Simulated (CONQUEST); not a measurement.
The system is GeSe.

```
Se Ge
1.0
     3.82000    0.00000    0.00000
     0.00000    4.38000    0.00000
     0.00000    0.00000   10.79000
Se Ge
4 4
Direct
  0.25738 0.50945 0.14429
  0.24965 0.99825 0.64440
  0.74077 0.00189 0.34970
  0.74619 0.48771 0.84708
  0.25006 0.11325 0.87801
  0.25097 0.39055 0.37794
  0.76046 0.61234 0.61839
  0.75127 0.89092 0.12025
```

The cell isn't the ideal one: atoms moved at random, drawn with an rms of 0.05 Å.

Base run:

- Program: CONQUEST 1.3
- Functional: PBE
- Potentials or basis: PseudoDojo NC PBE, DZP, multi-site functions of range 12 bohr, grid cutoff 120 Ha
- k mesh: 7 × 6 × 3
- Occupations: fermi-dirac, width 0.05 eV
- Spin: no spin polarisation

Its results: band gap on the k mesh 0.69 eV, indirect (least direct gap 0.74 eV); pressure 5.2 GPa; largest force 0.815 eV/Å.

**Question.** The run is repeated on the same cell with these changes: potentials or basis from PseudoDojo NC PBE, DZP, multi-site functions of range 12 bohr, grid cutoff 120 Ha to PseudoDojo NC PBE, DZP, multi-site functions of range 5 bohr, grid cutoff 120 Ha. What comes out?

**Answer.** Band gap on the k mesh 0.85 eV, indirect (least direct gap 0.88 eV); pressure 6.8 GPa; largest force 0.768 eV/Å.

Caveats: multi-site functions contract the basis, which raises the energy a little and makes forces and stress less exact; an odd mesh through Γ misses points on the zone boundary, where band edges often lie; the basis of atomic orbitals isn't converged, which shifts pressures, moduli and gaps.

Timing: of two timed runs behind this (PBE single point), the shorter needed 83 s of wall time and the longer 3.7 min, on one thread of Intel Xeon 6975P-C (Granite Rapids). Launch command: `Conquest`. The hosts were shared with other jobs, which can slow a run.
